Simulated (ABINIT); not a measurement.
Set up this calculation in ABINIT 10.8.3 (patched build), as the native input.

| Quantity | Value |
| --- | --- |
| Task | single point |
| Functional | PBE |
| Potentials or basis | JTH PAW PBE v2.0 |
| Cutoff | 599 eV |
| k mesh | 7 × 7 × 3 |
| Occupations | fermi-dirac, width 0.05 eV |
| Spin | no spin polarisation |
| Fine-grid cutoff | 1197.3 eV |

The system is ZrSnTe.

```
Te Sn Zr
1.0
     4.09708    0.00000    0.00000
     0.00000    4.09708    0.00000
     0.00000    0.00000    8.78584
Te Sn Zr
2 2 2
Direct
  0.01265 0.49312 0.38018
  0.50386 0.00055 0.62183
  0.50044 0.50355 0.99915
  0.01160 0.00437 0.00256
  0.98965 0.49528 0.73161
  0.49753 0.01294 0.26907
```

The cell comes from a database or a generator and needn't be the stable form of this composition.

The cell isn't the ideal one: atoms moved at random, drawn with an rms of 0.05 Å.

One way to write it, as run:

run.abi

```
pp_dirpath "./"
pseudos "Te.GGA_PBE-JTH.xml, Sn.GGA_PBE-JTH.xml, Zr.GGA_PBE-JTH.xml"

acell 4.09707926 4.09707926 8.78583658 Angstrom
rprim
     1.0000000000     0.0000000000     0.0000000000
     0.0000000000     1.0000000000     0.0000000000
     0.0000000000     0.0000000000     1.0000000000
ntypat 3
znucl 52 50 40
natom 6
typat 1 1 2 2 3 3
xred
     0.0126500000     0.4931240000     0.3801820000
     0.5038590000     0.0005510000     0.6218330000
     0.5004430000     0.5035520000    -0.0008450000
     0.0115960000     0.0043670000     0.0025630000
    -0.0103500000     0.4952830000     0.7316080000
     0.4975290000     0.0129400000     0.2690670000
chkprim 0
chksymtnons 0
tolsym 1.0e-6

ecut 22.0
pawecutdg 44.0
pawxcdev 0

kptopt 1
ngkpt 7 7 3
nshiftk 1
shiftk 0.0 0.0 0.0

ixc 11

nband 39
occopt 3
tsmear 0.00183747

nstep 100
tolvrs 1.0e-9

iomode 3
prtwf 0
prtden 0
prteig 0
prtebands 0
enunit 2
```

Potentials or basis: JTH PAW PBE v2.0.

The run is started by

```console
$ mpirun --bind-to none -np 4 abinit run.abi > log 2>&1
```

Results of the run:

```
Pressure                                              : 0.6 GPa
Largest force                                         : 0.665 eV/Å
Band gap on the k mesh                                : none (metal or under the smearing width)
Valence electrons inside the program's atomic spheres : Te 3.17; Sn 12.07; Zr 8.98
```

Wall time 2.6 min on 4 MPI ranks on Arm Neoverse V2, on a shared host, peak memory 0.88 GiB a rank.
